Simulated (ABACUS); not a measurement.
Runs of ABACUS 3.10.1 on Ta. The structure is cubic, space group Im-3m (No. 229). The conventional cell has a = 3.303 Å, b = 3.303 Å, c = 3.303 Å, α = 90.00°, β = 90.00°, γ = 90.00°. Ta (site symmetry m-3m) has 8 Ta at 2.86 Å as nearest neighbours. 

| task | level | potentials or basis | cell | k mesh | cutoff (eV) | SCF threshold on the density | eigensolver | symmetry key | orbital files | path | mesh quality | gap on the mesh (eV) | pressure (GPa) | relaxed volume (Å³/atom) |
| --- | --- | --- | --- | --- | --- | --- | --- | --- | --- | --- | --- | --- | --- | --- |
| single point | M06-L | SG15 ONCV 1.2 PBE, plane waves | as given | 7 × 7 × 7 | 939 | 1e-08 | dav | 1 | - | - | coarse | none | -11.1 | - |
| single point | SOGGA | PseudoDojo NC SR 0.5 PBE stringent, plane waves | as given | 9 × 9 × 9 | 1796 | 1e-08 | dav | 1 | - | - | not flagged | none | -5.5 | - |
| relaxation of cell and atoms | LDA | PseudoDojo NC SR 0.4.1 LDA stringent, DZP LCAO (the cutoffs set its grid) | relaxed | 10 × 10 × 10 | 1796 | 1e-07 | genelpa | 1 | Ta Ta_confined-atom_7au_3s2p2d2f.orb | - | not flagged | - | 0.0 | 17.31 |
| relaxation of cell and atoms | TASK | SG15 ONCV 1.2 PBE, plane waves | relaxed | 7 × 7 × 7 | 939 | 1e-08 | dav | 1 | - | - | coarse | none | 0.0 | 55.51 |
| single point | BLYP | PseudoDojo NC SR 0.5 PBE standard, plane waves | as given | 9 × 9 × 9 | 789 | 1e-08 | dav | 1 | - | - | not flagged | none | (b) | - |
| single point | AM05 | PseudoDojo NC SR 0.5 PBE stringent, plane waves | as given | 9 × 9 × 9 | 1796 | 1e-08 | dav | 1 | - | - | not flagged | none | -5.8 | - |
| relaxation of cell and atoms | PBEsol | PseudoDojo NC SR 0.5 PBE stringent, DZP LCAO (the cutoffs set its grid) | relaxed | 10 × 10 × 10 | 1796 | 1e-07 | genelpa | 1 | Ta Ta_confined-atom_7au_3s2p2d2f.orb | - | not flagged | none | 0.0 | (a) |
| single point | PBEsol | PseudoDojo NC SR 0.5 PBE stringent, DZP LCAO (the cutoffs set its grid) | as given | 10 × 10 × 10 | 1796 | 1e-07 | genelpa | 1 | Ta Ta_confined-atom_7au_3s2p2d2f.orb | - | not flagged | none | -3.9 | - |

Alike in all rows: no spin polarisation; smearing fermi-dirac 0.05 eV.

**Question.** Fill in the values left out.

**Answer.** (a) 17.68; (b) 8.2.

Caveats: some runs use coarse meshes; the potentials were made for another functional, which shifts forces and pressure (some runs); the atomic orbitals were generated for these runs and aren't a published set (some runs); the basis of atomic orbitals isn't converged, which shifts pressures, moduli and gaps (some runs); the volume moved by over 15 % (some runs); the volume moved by +208 % from the deposited cell, more than functionals usually miss (some runs).

A k mesh can miss the band edges, and the runs leave out spin-orbit coupling on Ta.

A gap of «none» marks a metal or a gap under the smearing width.

The runs don't all hold the same shells in valence.

Run times: 8 timed runs behind this needed 2.1 s to 4.1 min of wall time each (median 8.3 s), on 4 MPI ranks of various AMD EPYC and Intel Xeon processors. Among them: BLYP band structure, 2.1 s; AM05 band structure, 4.7 s; SOGGA band structure, 7.9 s; M06-L band structure, 8.6 s; LDA cell relaxation, 62 s; TASK cell relaxation, 4.1 min. Launch command of the longest: `OMP_NUM_THREADS=1 mpirun -np 4 abacus > log`. This isn't a like-for-like benchmark. The hosts were shared, so the times are rough.
